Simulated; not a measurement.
Could CaSi₂ exist in this structure?

Plane-wave DFT with scalar-relativistic PAW potentials. The crystal relaxes under PBE to R-3m with a = 3.845 Å, c = 15.844 Å, 22.53 Å³/atom. No spin polarisation.

```
Ca Si
1.0
     1.92226    1.10982    5.28135
    -1.92226    1.10982    5.28135
     0.00000   -2.21964    5.28135
Ca Si
1 2
Direct
  0.00000 0.00000 0.00000
  0.80263 0.80263 0.80263
  0.19737 0.19737 0.19737
```

Task: Test it against the elements, against displacements at the zone centre and against strain.

Result:
- Energy over the elements: -0.384 eV/atom (PBE, standard states in the same functional, gases uncorrected)
- Optical modes at Γ: all 6 real, 170 to 421 cm⁻¹ (PBEsol, no gap at this level, so no LO-TO term)
- Least eigenvalue of the elastic tensor: 40 GPa (PBEsol, smearing 0.15 eV on a cell relaxed with it; where the run has no gap this value hangs on mesh and smearing)

It passes all three tests. So it is a local minimum against everything tried and bound against the elements. Modes at other wave vectors, other structures and decomposition into other compounds weren't tested here. The modes and the tensor belong to cells relaxed at their own level (21.87 Å³/atom for the tensor), not to the cell shown; modes and shear constants soften as a cell grows, so the larger cell shown may fail a test that the smaller one passes.

Cost: 7 timed runs behind this needed 0.71 s to 3.5 min of wall time each (median 4 s), on 1 to 4 threads of Arm Neoverse V1 or Intel Xeon 6975P-C (Granite Rapids), where recorded. For example: PBE cell relaxation, 45 s on one thread; PBEsol elastic-constant run, 3.5 min on one thread. Each time covers all that its run computed. Some hosts were shared, so the times are rough. The program was a development build.
